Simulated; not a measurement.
## How much do the gradients of Na2TiO3 depend on the method?

Cell: a computed structure from the Materials Project (it need not be an observed phase), atoms as given.

```
CELL_PARAMETERS angstrom
2.65262 -4.59690 0.00000
2.65262 4.59690 0.00000
-1.81565 0.00000 10.68946
ATOMIC_POSITIONS crystal
Na 0.15671 0.31478 0.99954
Na 0.00000 0.50000 0.50000
Na 0.08412 0.91588 0.75000
Na 0.68522 0.84329 0.50046
Na 0.50000 0.00000 0.00000
Na 0.31478 0.15671 0.49954
Na 0.91588 0.08412 0.25000
Na 0.84329 0.68522 0.00046
Ti 0.25095 0.74905 0.25000
Ti 0.41703 0.58297 0.75000
Ti 0.58297 0.41703 0.25000
Ti 0.74905 0.25095 0.75000
O 0.04999 0.25591 0.64691
O 0.32664 0.49582 0.35235
O 0.11890 0.57376 0.85187
O 0.50418 0.67336 0.14765
O 0.25591 0.04999 0.14691
O 0.57376 0.11890 0.35187
O 0.42624 0.88110 0.64813
O 0.74409 0.95001 0.85309
O 0.49582 0.32664 0.85235
O 0.88110 0.42624 0.14813
O 0.67336 0.50418 0.64765
O 0.95001 0.74409 0.35309
```

Atom numbers follow the list; atoms alike are taken as one site, whose name carries the number of the first.

First run. Method: Kohn–Sham DFT, PBE, plane waves and PAW, scalar-relativistic, 420 eV cutoff, Γ-centred 5×5×2 k-points, Fermi–Dirac smearing 0.02 eV.

```tsv
site	atom	V_zz (10²¹ V/m²)	η
Na1	1	-1.52	0.51
Na2	2	-2.29	0.24
Na3	3	0.96	0.00
Ti9	9	0.75	0.04
Ti10	10	0.65	0.18
O13	13	-1.06	0.20
O14	14	-0.97	0.17
O15	15	-0.98	0.05
```

Second run. The same atoms and settings, except that the functional is r2SCAN and the cutoff is 500 eV.

Task: What does the second run give?

Result: 

| site | atom | V_zz | η | change of V_zz |
| --- | --- | --- | --- | --- |
| Na1 | 1 | -1.55 | 0.52 | -0.03 |
| Na2 | 2 | -2.35 | 0.23 | -0.06 |
| Na3 | 3 | 0.97 | 0.01 | +0.01 |
| Ti9 | 9 | 0.79 | 0.03 | +0.04 |
| Ti10 | 10 | 0.69 | 0.16 | +0.04 |
| O13 | 13 | -1.28 | 0.07 | -0.22 |
| O14 | 14 | -1.20 | 0.20 | -0.23 |
| O15 | 15 | -1.20 | 0.15 | -0.22 |

The largest change of V_zz is on O14, from -0.97 to -1.20. In per cent, |V_zz| changes by +1 to +3 on Na, +5 to +7 on Ti, +20 to +24 on O (all sites that start above 0.5).

Timing: of two timed runs behind this (inputs of 24 atoms), the shorter took 52 s of wall time and the longer 1.7 min, on one thread of Arm Neoverse V1. Launch command: `dft run input.yaml --threads 1 --pin off --max-ram 2560MiB --backend cpu --events-out ev --progress --plain --runs-dir out`. The hosts were shared, and the program was a development build.
